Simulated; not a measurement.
## Deforming Fe

```yaml
crystal:
  lattice:
    - [2.43416, 0.00000, 0.00000]
    - [-1.21708, 2.10804, 0.00000]
    - [0.00000, 0.00000, 3.84193]
  atoms:
    - { symbol: Fe, position: [0.33333, 0.66667, 0.25000] }
    - { symbol: Fe, position: [0.66667, 0.33333, 0.75000] }
```

Atoms are numbered in the order listed.

Structure from Materials Project entry mp-136 (possibly hypothetical), not relaxed further.

Spin polarisation is left out, and whether a magnetic state lies lower isn't shown here.

Theory: DFT, PBEsol, all-electron LAPW, scalar-relativistic.

Settings: a Γ-centred 17×17×10 k mesh, Fermi–Dirac smearing of 0.08 eV, basis error target 0.25 meV/atom, no spin polarisation.

The unchanged cell is at -1.26 GPa.

In a metal, stresses and small energies carry noise from the k mesh.

x, y and z are the Cartesian axes of the cell as listed; fractional coordinates follow a strain, and an engineering shear is twice the off-diagonal strain component.

(1) One change gave: energy change +2 meV/atom; stress change (xx, yy, zz, yz, xz, xy) 0.06, 0.09, 0.10, -1.83, -1.83, -2.07 GPa, compression positive; change of the force on Fe2 (0.023, 0.000, -0.002) eV/Å. Which change was it?
A. equal xy, yz and zx engineering shear strains of +3 %
B. equal xy, yz and zx engineering shear strains of -3 %
C. equal xy, yz and zx engineering shear strains of -1 %
D. equal xy, yz and zx engineering shear strains of -2 %
E. equal xy, yz and zx engineering shear strains of +1 %
F. equal xy, yz and zx engineering shear strains of +2 %

Answers

(1) E. For equal xy, yz and zx engineering shear strains of -3 %: energy change +16 meV/atom; stress change (xx, yy, zz, yz, xz, xy) 0.54, 0.82, 0.91, 5.55, 5.54, 6.28 GPa, compression positive; change of the force on Fe1 (0.111, 0.003, 0.022) eV/Å. For equal xy, yz and zx engineering shear strains of -1 %: energy change +2 meV/atom; stress change (xx, yy, zz, yz, xz, xy) 0.06, 0.09, 0.10, 1.85, 1.85, 2.09 GPa, compression positive; change of the force on Fe1 (0.030, 0.000, 0.002) eV/Å. For equal xy, yz and zx engineering shear strains of +2 %: energy change +7 meV/atom; stress change (xx, yy, zz, yz, xz, xy) 0.24, 0.35, 0.39, -3.63, -3.62, -4.10 GPa, compression positive; change of the force on Fe2 (0.040, -0.001, -0.009) eV/Å. For equal xy, yz and zx engineering shear strains of -2 %: energy change +7 meV/atom; stress change (xx, yy, zz, yz, xz, xy) 0.24, 0.36, 0.40, 3.70, 3.70, 4.18 GPa, compression positive; change of the force on Fe1 (0.067, 0.001, 0.010) eV/Å. For equal xy, yz and zx engineering shear strains of +3 %: energy change +16 meV/atom; stress change (xx, yy, zz, yz, xz, xy) 0.53, 0.79, 0.88, -5.38, -5.38, -6.11 GPa, compression positive; change of the force on Fe2 (0.051, -0.001, -0.020) eV/Å.

Timing: 7 timed runs behind this (inputs of 2 atoms) took 28 s to 3.4 min of wall time each (median 3.3 min), on one thread of Intel Xeon 6975P-C (Granite Rapids) or Intel Xeon Platinum 8488C (Sapphire Rapids). Launch command: `dft run input.yaml --threads 1 --pin off --max-ram 3072MiB --backend cpu --events-out ev --progress --plain --runs-dir out`. The hosts were shared with other jobs. The program was a development build.
